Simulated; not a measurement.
# FeI2 (P-3m1): relaxation of cell and atoms with LDA

Aim: the relaxation of cell and atoms of FeI2 with LDA.

Everything below comes from runs of the program. Logs are shortened: lines on timing, memory, paths and dates and some standing lists are left out, and cuts for length are marked.

## Step 1: Starting point

It takes space group P-3m1 (No. 164, trigonal). Conventional cell: a = 4.040 Å, b = 4.040 Å, c = 6.750 Å, α = 90.00°, β = 90.00°, γ = 120.00°. I (site symmetry 3m) is surrounded by 3 Fe at 2.88 Å. Fe (site symmetry -3m) has 6 I at 2.88 Å as nearest neighbours.

## Step 2: Relaxation of cell and atoms, LDA, collinear spin, ferromagnetic start

input.yaml

```yaml
crystal:
  lattice:
    - [4.04, 0.0, 0.0]
    - [-2.02, 3.4987426313, 0.0]
    - [0.0, 0.0, 6.75]
  atoms:
    - { symbol: I, position: [0.6666666667, 0.3333333333, 0.75] }
    - { symbol: I, position: [0.3333333333, 0.6666666667, 0.25] }
    - { symbol: Fe, position: [0.0, 0.0, 0.0], spin: 3.0 }
hamiltonian:
  xc: lda
  pseudopotentials: { kind: paw }
magnetization:
  spin_polarized: true
kpoints:
  mp_grid: { grid: [8, 8, 4] }
scf:
  occupations: { method: fermi_dirac, width: 0.05 }
output:
  forces: true
  stress: true
relax:
  f_tol: 0.01
  max_steps: 40
  cell: { stress_tol: 0.05 }
```

Potentials or basis: built-in PAW.

Run with:

```bash
$ dft run input.yaml --threads 2 --pin off --max-ram 5632MiB --backend cpu --events-out ev --progress --plain --runs-dir out
```

Standard output:

```text
Warning: RAYON_NUM_THREADS=2 ignored (pool sized by the plan → 2); use --threads N
Engine: dft, x86_64-unknown-linux-gnu
Pseudopotentials: kind: paw
Pseudopotential: I, paw, valence charge 17, recommended cutoff 420 eV (normal), I.paw
Pseudopotential: Fe, paw, valence charge 16, recommended cutoff 420 eV (normal), Fe.paw
Functional definition: SPW92
  exchange = slater_x
  correlation = pw_c
Crystal: 3 atoms, lattice volume = 95.411 Å³
Basis set: ecut = 420 eV, 1883 PW (Γ)
Bands: 32, of which v1, the nominal top of the filled ones, is band 25 counted from 1 (24 counted from 0)
Symmetry: 12 space group operations
Space group: P-3m1 (ITA 164), of the structure as read, at distance tolerance 4.6e-5 Å
Magnetic group: BNS 164.85 (UNI 1315), of the structure as read, at distance tolerance 4.6e-5 Å
k-points: 35 of 256
Non-local potential: I, projectors of the file, l = 0: 2, l = 1: 2, l = 2: 2, l = 3: 2
Non-local potential: Fe, projectors of the file, l = 0: 3, l = 1: 2, l = 2: 3, l = 3: 1
PAW form: soft (Blöchl's): semilocal exchange-correlation on the pseudo side does not see the compensation charge
PAW frozen core: I, regenerated for the run's functional, and the local potential with it (the file was generated under x = pbe(κ = 0.804, μ = 0.2195149727645171), c = pbe(β = 0.06672455060314922))
PAW frozen core: Fe, regenerated for the run's functional, and the local potential with it (the file was generated under x = pbe(κ = 0.804, μ = 0.2195149727645171), c = pbe(β = 0.06672455060314922))
PAW one-centre angular grid: I, 590 points (default); XC on 64 Gauss nodes
PAW one-centre angular grid: Fe, 590 points (default); XC on 64 Gauss nodes
Initial density: superposition of atomic densities (chi_scale 0.1, normalization cell, long waves kept (reshape's long-wave potential 0.11 eV rms))
Starting moments: Σ|m| = 3 μB on 1 of 3 sites
Initial wavefunctions: pseudopotential atomic-orbital guess
Functional: x = slater, c = lda
SCF iter   1: F=—  HF=-19131.298997 eV  |F-HF|=—  |Δ(HF+E_count)|=         —  Δρ=5.11e-2 (↑5.11e-2 ↓4.21e-2)  dr2=1.43e1  dr2_m=6.83e-2  M=3.231 μB ∫|m|=3.233 μB  β_m=0.30  ethr=3.10e-3  ⟨swp⟩=7.5  Hψ=9796  notcnv=0
Mixer restart at iter 1: flushing history
preconditioner: auto → Kerker (q_TF=auto, 2.450 Å⁻¹)  [metal: Δε(μ)=0.008 eV  Ē_g=8.259 eV  σ=0.050 eV  W_gap=0.04  n_scr=22 (ndim 8)  ℏωp=17.8 eV  f_vac=0.065  D(μ)=8.71/eV (n_scr^D=110)]
spin=Collinear: Kerker preconditioning applied to the charge; magnetization (m = ρ↑ − ρ↓) channel mixes plain (no charge-response kernel on spin).
SCF iter   2: F=—  HF=-19131.598676 eV  |F-HF|=—  |Δ(HF+E_count)|=   3.00e-1  Δρ=2.18e-2 (↑2.18e-2 ↓1.72e-2)  dr2=3.81e0  dr2_m=9.31e-2  M=3.517 μB ∫|m|=3.519 μB  β_m=0.37  ethr=3.10e-3  ⟨swp⟩=3.1  Hψ=5704  notcnv=0  defer=74
SCF iter   3: F=—  HF=-19131.462318 eV  |F-HF|=—  |Δ(HF+E_count)|=   1.36e-1  Δρ=1.31e-2 (↑1.31e-2 ↓1.31e-2)  dr2=1.34e0  dr2_m=7.78e-2  M=3.725 μB ∫|m|=3.729 μB  β_m=0.55  ethr=3.10e-3  ⟨swp⟩=3.0  Hψ=3312  notcnv=0  defer=72
SCF iter   4: F=—  HF=-19131.230746 eV  |F-HF|=—  |Δ(HF+E_count)|=   2.32e-1  Δρ=1.31e-2 (↑3.31e-3 ↓1.31e-2)  dr2=2.37e-1  dr2_m=3.02e-2  M=3.999 μB ∫|m|=4.006 μB  β_m=0.78  ethr=2.68e-3  ⟨swp⟩=3.2  Hψ=3504  notcnv=0  defer=72
SCF iter   5: F=—  HF=-19131.352273 eV  |F-HF|=—  |Δ(HF+E_count)|=         —  Δρ=3.62e-3 (↑3.25e-3 ↓3.62e-3)  dr2=1.90e-2  dr2_m=8.59e-3  M=4.000 μB ∫|m|=4.008 μB  β_m=0.78  ethr=4.74e-4  ⟨swp⟩=3.1  Hψ=3892  notcnv=0  defer=70
Mixer restart at iter 5: flushing history
SCF iter   6: F=—  HF=-19131.348600 eV  |F-HF|=—  |Δ(HF+E_count)|=   3.67e-3  Δρ=1.98e-3 (↑1.98e-3 ↓7.59e-4)  dr2=7.99e-3  dr2_m=5.16e-4  M=4.000 μB ∫|m|=4.008 μB  β_m=0.89  ethr=3.80e-5  ⟨swp⟩=2.0  Hψ=3301  notcnv=0  defer=70
SCF iter   7: F=—  HF=-19131.349403 eV  |F-HF|=—  |Δ(HF+E_count)|=   8.03e-4  Δρ=1.12e-3 (↑1.12e-3 ↓8.24e-4)  dr2=4.47e-3  dr2_m=2.93e-5  M=4.000 μB ∫|m|=4.008 μB  β_m=0.77  ethr=1.60e-5  ⟨swp⟩=2.0  Hψ=4339  notcnv=0  defer=70
SCF iter   8: F=—  HF=-19131.348256 eV  |F-HF|=—  |Δ(HF+E_count)|=   1.15e-3  Δρ=7.01e-4 (↑4.05e-4 ↓7.01e-4)  dr2=3.10e-3  dr2_m=3.21e-5  M=4.000 μB ∫|m|=4.008 μB  β_m=0.88  ethr=8.94e-6  ⟨swp⟩=2.0  Hψ=4252  notcnv=0  defer=70
SCF iter   9: F=—  HF=-19131.348016 eV  |F-HF|=—  |Δ(HF+E_count)|=   2.40e-4  Δρ=2.09e-4 (↑2.01e-4 ↓2.09e-4)  dr2=6.26e-4  dr2_m=5.35e-6  M=4.000 μB ∫|m|=4.008 μB  β_m=0.84  ethr=6.20e-6  ⟨swp⟩=1.4  Hψ=2723  notcnv=0  defer=70
SCF iter  10: F=—  HF=-19131.347869 eV  |F-HF|=—  |Δ(HF+E_count)|=   1.48e-4  Δρ=2.28e-4 (↑6.84e-5 ↓2.28e-4)  dr2=1.19e-4  dr2_m=8.88e-6  M=4.000 μB ∫|m|=4.008 μB  β_m=0.92  ethr=1.25e-6  ⟨swp⟩=3.0  Hψ=3850  notcnv=0  defer=70
SCF iter  11: F=—  HF=-19131.347873 eV  |F-HF|=—  |Δ(HF+E_count)|=   4.05e-6  Δρ=8.67e-5 (↑2.68e-5 ↓8.67e-5)  dr2=1.52e-5  dr2_m=9.05e-7  M=4.000 μB ∫|m|=4.008 μB  β_m=0.96  ethr=2.39e-7  ⟨swp⟩=2.0  Hψ=2853  notcnv=0  defer=70
SCF iter  12: F=—  HF=-19131.347871 eV  |F-HF|=—  |Δ(HF+E_count)|=   1.33e-6  Δρ=1.63e-5 (↑6.46e-6 ↓1.63e-5)  dr2=4.53e-7  dr2_m=6.77e-8  M=4.000 μB ∫|m|=4.008 μB  β_m=0.98  ethr=3.03e-8  ⟨swp⟩=2.1  Hψ=2943  notcnv=0  defer=70
[... 72 lines left out ...]
Initial wavefunctions: pseudopotential atomic-orbital guess (no wavefunctions were taken with the density)
iter 1 solved again at ethr=3.32e-7 eV; its pass at ethr=3.10e-3 eV (dr2=1.66e-4 eV) is discarded
SCF iter   1: F=—  HF=-19131.613642 eV  |F-HF|=—  |Δ(HF+E_count)|=         —  Δρ=7.92e-5 (↑6.66e-5 ↓7.92e-5)  dr2=2.68e-6  dr2_m=2.11e-7  M=3.919 μB ∫|m|=3.927 μB  β_m=0.65  ethr=3.32e-7  ⟨swp⟩=3.1  Hψ=15710  notcnv=0
preconditioner: auto → none  [metal: Δε(μ)=0.003 eV  Ē_g=9.142 eV  σ=0.050 eV  W_gap=0.02  n_scr=2 (ndim 8)  ℏωp=19.0 eV  f_vac=0.060  D(μ)=3.26/eV (n_scr^D=22)]
SCF iter   2: F=—  HF=-19131.613642 eV  |F-HF|=—  |Δ(HF+E_count)|=   4.14e-7  Δρ=3.76e-5 (↑3.76e-5 ↓2.66e-5)  dr2=1.93e-6  dr2_m=8.00e-8  M=3.919 μB ∫|m|=3.928 μB  β_m=0.47  ethr=5.36e-9  ⟨swp⟩=2.0  Hψ=4063  notcnv=0
SCF iter   3: F=—  HF=-19131.613642 eV  |F-HF|=—  |Δ(HF+E_count)|=   1.09e-8  Δρ=2.11e-5 (↑2.02e-5 ↓2.11e-5)  dr2=6.42e-7  dr2_m=9.61e-9  M=3.919 μB ∫|m|=3.928 μB  β_m=0.43  ethr=3.87e-9  ⟨swp⟩=2.1  Hψ=4069  notcnv=0
SCF iter   4: F=—  HF=-19131.613642 eV  |F-HF|=—  |Δ(HF+E_count)|=   1.09e-7  Δρ=6.21e-6 (↑5.24e-6 ↓6.21e-6)  dr2=1.96e-8  dr2_m=4.49e-9  M=3.919 μB ∫|m|=3.928 μB  β_m=0.49  ethr=1.28e-9  ⟨swp⟩=2.2  Hψ=3059  notcnv=0
SCF iter   5: F=—  HF=-19131.613642 eV  |F-HF|=—  |Δ(HF+E_count)|=   1.99e-8  Δρ=2.52e-6 (↑1.85e-6 ↓2.52e-6)  dr2=5.35e-9  dr2_m=1.63e-9  M=3.919 μB ∫|m|=3.928 μB  β_m=0.54  ethr=3.91e-11  ⟨swp⟩=2.5  Hψ=4083  notcnv=0
SCF iter   6: F=—  HF=-19131.613642 eV  |F-HF|=—  |Δ(HF+E_count)|=   7.56e-9  Δρ=1.54e-6 (↑1.54e-6 ↓1.50e-6)  dr2=1.96e-9  dr2_m=1.57e-9  M=3.919 μB ∫|m|=3.928 μB  β_m=0.63  ethr=1.07e-11  ⟨swp⟩=2.5  Hψ=4287  notcnv=0
SCF iter   7: F=—  HF=-19131.613642 eV  |F-HF|=—  |Δ(HF+E_count)|=   2.78e-9  Δρ=1.11e-6 (↑6.91e-7 ↓1.11e-6)  dr2=3.86e-10  dr2_m=5.70e-10  M=3.919 μB ∫|m|=3.928 μB  β_m=0.81  ethr=3.93e-12  ⟨swp⟩=2.3  Hψ=3229  notcnv=0
SCF iter   8: F=—  HF=-19131.613642 eV  |F-HF|=—  |Δ(HF+E_count)|=   1.81e-9  Δρ=1.73e-7 (↑1.21e-7 ↓1.73e-7)  dr2=2.33e-11  dr2_m=9.77e-12  M=3.919 μB ∫|m|=3.928 μB  β_m=0.78  ethr=1.00e-12  ⟨swp⟩=2.9  Hψ=4482  notcnv=0
SCF iter   9: F=-19131.613642 eV  HF=-19131.613642 eV  |F-HF|=1.09e-11  |Δ(HF+E_count)|=  7.28e-12  Δρ=1.48e-7 (↑2.18e-8 ↓1.48e-7)  dr2=1.68e-11  dr2_m=4.81e-12  M=3.919 μB ∫|m|=3.928 μB  ethr=1.00e-12  ⟨swp⟩=5.1  Hψ=9516  notcnv=0
SCF 6 converged in 9 iterations: F = -19131.613642 eV  dr2 = 1.68e-11
relax step   6: F+E_penalty+E_count = -19131.61364193 eV  Δ(F+E_penalty+E_count) = +2.562e-3 eV  max|allowed force component| = 4.712e-4 eV/Å  Δτ_max = 0.0000 Å  P = -0.009 GPa  Ω = 83.758 Å³  stress off target by 1.35e-2 GPa  SCF on the basis re-selected at this cell (its energy is not comparable with the rows above)  (9 SCF iters)
basis re-selected at this cell: Δ(F+E_penalty+E_count) = +2.562e-3 eV, ΔP = -0.009 GPa vs the last step (what re-selecting the basis moved, of the pressure what is left beyond the Pulay correction that the steps carried, after the strain that the cell walked since its last selection, with what the two solves' SCF thresholds leave and, on support functions, any second-order correction that the steps lacked; it is no measure of the basis error at this ecutwfc). The dense FFT grid was sized anew with the basis: this SCF ran on 27×27×45 points, the steps before it on 30×30×48, so part of this shift can come from that change (see relax.cell in the input reference). This SCF's stress stands 1.35e-2 GPa from its target on what of the cell is left free (relax.cell.stress_tol is 5.00e-2 GPa) and its largest allowed force component is 4.71e-4 eV/Å (relax.f_tol is 1.00e-2 eV/Å): within both
SCF converged after 9 iterations
Magnetization: 3.9188 μB (26.9594 up, 23.0406 down)
Absolute magnetization: 3.9283 μB (∫|ρ↑−ρ↓|, with the PAW one-centre terms)
Spin contamination: 0.0251 ħ² per cell (⟨S²⟩ above its minimum at these occupations)
Per-site moments (μB) at R_I (Å): [(0.17072940065879258, 1.125280919997225), (0.17072940065879322, 1.1252809199972256), (3.2764216536702504, 1.125280919997225)]
Free energy (F): -19131.613642 eV
Harris-Foulkes:  -19131.613642 eV  (|F-HF|=1.09e-11)
Internal energy: -19131.585521 eV  (E = F + TS)
E sigma→0 (E₀):  -19131.599581 eV
Entropy (-TS):   -0.028121 eV (-9.374 meV/atom)
Fermi energy:    9.163174 eV
--- Per-component energies (eV) ---
  E_band       = -1043.902989
  E_kinetic    = 725.884180
  E_local      = -7184.108992  (includes V_loc(G=0)·N_el)
  E_nonlocal   = 61.216329
  E_hartree    = 3451.748960
  E_xc         = -369.549340
  E_vxc        = -406.052557  (∫ρ·V_xc dr)
  E_paw        = -10629.960815  (= ΣΔE_a)
  E_vpaw       = -1144.340532  (= ΣTr[D̂ρ^β])
  E_aug_tail   = 0.000916  (compensation charges beyond the density's cutoff)
  E_ewald      = -5188.780724
  E_core_change = 1.963966  (= ΣΔE_core)
  E_smearing   = -0.028121  (= −TS)
  E_closure    = -0.000000  (closes the sum)
  Σ components = -19131.613642   (vs F -19131.613642, Δ=0.00e0)
--- Forces (eV/Å), atoms counted from 1 ---
  atom   1  I     -0.00000000     0.00000000    -0.00047124
  atom   2  I      0.00000000    -0.00000000     0.00047124
  atom   3  Fe     0.00000000    -0.00000000     0.00000000
  max |Σ_I F_I| component: 2.31e-18 eV/Å
--- Stress (GPa, compression-positive) ---
       -0.013481      -0.000000      -0.000000
       -0.000000      -0.013481      -0.000000
       -0.000000      -0.000000      -0.000738
  P = ⅓ Tr σ = -0.0092 GPa (-0.092 kbar)
--- Relaxed structure (5 steps of the walk, 5 accepted, 1 SCFs on fresh bases) ---
  F+E_penalty+E_count = -19131.61364193 eV   max|allowed force component| = 4.712e-4 eV/Å   (the final SCF, on the basis selected at the relaxed cell)
  cell:  # Å, volume = 83.7577 Å³
    - [3.8373772043526047, -8.173298806818594e-33, -1.1532403171457824e-17]
    - [-1.9186886021763023, 3.323266142872665, 5.7662015857288674e-18]
    - [-1.9268247873074115e-17, -8.648725841360205e-32, 6.567881718397038]
  atoms:
    - { symbol: I, position: [0.6666666666666665, 0.33333333333333326, 0.7576666629507578] }
    - { symbol: I, position: [0.33333333333333326, 0.6666666666666665, 0.2423333370492425] }
    - { symbol: Fe, position: [2.7598134754528385e-34, -7.339512685350518e-35, -1.4836824602749686e-67] }
```

Run time: 24 s. Hardware: 2 threads of Intel Xeon 6975P-C (Granite Rapids), shared host; peak memory 0.53 GiB.

What came out:

* Free energy: -19131.6136 eV
* Relaxed volume: 27.92 Å³/atom
* Relaxed cell: a = 3.837 Å, b = 3.837 Å, c = 6.568 Å, α = 90.00°, β = 90.00°, γ = 120.00°
* Space group after relaxing (to 0.05 Å): P-3m1 (No. 164)
* Energy gained by relaxing: 88.6 meV/atom
* Ionic steps: 6
* Pressure after relaxing: 0.0 GPa
* Net moment: 3.92 μB per cell
* Absolute moment: 3.93 μB per cell
* Site moments: I +0.17; Fe +3.28 μB

Step by step:
```tsv
step	energy change (eV)	largest force (eV/Å)	volume (Å³)
1	0.0000	0.8774	95.41
2	-0.1977	0.6357	87.49
3	-0.2669	0.0893	82.97
4	-0.2683	0.0012	83.91
5	-0.2683	0.0004	83.76
6	-0.2658	0.0005	83.76
```

Final structure:
```
I Fe
1.0
     3.83738    0.00000    0.00000
    -1.91869    3.32327    0.00000
     0.00000    0.00000    6.56788
I Fe
2 1
Cartesian
  1.9187 1.1078 4.9763
  0.0000 2.2155 1.5916
  0.0000 0.0000 0.0000
```

Caveat: the plane-wave basis is chosen anew once the cell has moved, so the energies of steps on either side of that aren't comparable; the volume moved by -12 % from the deposited cell, more than functionals usually miss; the PAW data sets come from PBE, with cores solved anew for the run's functional, which leaves a small shift of forces and pressure. Zero-point motion and thermal expansion aren't in these numbers.
